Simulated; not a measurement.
ScF3:

```
CELL_PARAMETERS angstrom
4.01245 0.00000 0.00000
0.00000 4.01245 0.00000
0.00000 0.00000 4.01245
ATOMIC_POSITIONS crystal
Sc 0.00000 0.00000 0.00000
F 0.00000 0.00000 0.50000
F 0.00000 0.50000 0.00000
F 0.50000 0.00000 0.00000
```

| Property | Result |
| --- | --- |
| Program | unnamed code |
| Task | relaxation of cell and atoms |
| Functional | revPBE |
| Dispersion | D4 |
| Potentials or basis | built-in PAW |
| Cutoff | 420 eV (not typed: the program's choice for these potentials) |
| k mesh | 7 × 7 × 7 |
| Occupations | fermi-dirac, width 0.05 eV |
| Spin | no spin polarisation |

At the start: volume 16.15 Å³/atom.

Problem. How do energy, volume and symmetry change on relaxing?

Solution. It ends after 6 steps and the volume is 16.78 Å³/atom (+3.9 %); space group Pm-3m (No. 221, to 0.05 Å).

Step by step:
```csv
step,energy change (eV),largest force (eV/Å),volume (Å³)
1,0.0000,0.0000,64.60
2,-0.0188,0.0000,66.21
3,-0.0192,0.0000,66.89
4,-0.0280,0.0000,66.89
5,-0.0276,0.0000,67.11
6,-0.0281,0.0000,67.11
```

Final structure:
```yaml
crystal:
  lattice:
    - [4.06370, 0.00000, 0.00000]
    - [0.00000, 4.06370, 0.00000]
    - [0.00000, 0.00000, 4.06370]
  atoms:
    - { symbol: Sc, position: [0.00000, 0.00000, 0.00000] }
    - { symbol: F, position: [0.00000, 0.00000, 0.50000] }
    - { symbol: F, position: [0.00000, 0.50000, 0.00000] }
    - { symbol: F, position: [0.50000, 0.00000, 0.00000] }
```

Caveat: the plane-wave basis is chosen anew once the cell has moved, so the energies of steps on either side of that aren't comparable; the pressure holds a Pulay correction of +0.5 GPa for the finite cutoff; the PAW data sets come from PBE, with cores solved anew for the run's functional, which leaves a small shift of forces and pressure.

Cost: the revPBE+D4 cell relaxation behind this (4 atoms in its input) took 9.1 s of wall time on 2 threads of Intel Xeon at 2.7 GHz, with a peak memory of 0.37 GiB. The command was `dft run input.yaml --threads 2 --pin off --max-ram 5632MiB --backend cpu --events-out ev --progress --plain --runs-dir out`. The host was shared, and the program was a development build.
